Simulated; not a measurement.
Crystal: CsH.

```xyz
2
Lattice="3.8184 0.0000 0.0000 0.0000 3.8184 0.0000 0.0000 0.0000 3.8184" Properties=species:S:1:pos:R:3 pbc="T T T"
Cs    0.0000    0.0000    0.0000
H     1.9092    1.9092    1.9092
```

The cell comes from a database or a generator and needn't be the stable form of this composition.

Base run:

```yaml
Program: an electronic-structure code
Functional: RPBE
Potentials_or_basis: all-electron LAPW, scalar-relativistic
Cutoff: 99 eV (chosen from the basis error)
Basis_error_allowed: 0.001 eV/atom
k_mesh: 7 × 7 × 7
Occupations: gaussian, width 0.05 eV
Spin: no spin polarisation
```

Its results: band gap on the k mesh 3.27 eV, indirect (least direct gap 3.33 eV); pressure 1.7 GPa.

Q: The run is repeated on the same cell with these changes: functional from RPBE to LDA; occupations from gaussian, width 0.05 eV to gaussian, width 0.02 eV. What comes out?

A: Band gap on the k mesh 2.75 eV, indirect (least direct gap 2.86 eV); pressure -1.9 GPa.

Caveats: spin-orbit coupling is left out, which moves the levels of the heavy elements; an odd mesh through Γ misses points on the zone boundary, where band edges often lie.

Wall time of the runs with 2 atoms in the input: LDA single point, 2.2 s; RPBE single point, 2.5 s. They ran on one thread of Arm Neoverse V2. Each time covers all that its run computed. The hosts were shared with other jobs. The program was a development build.
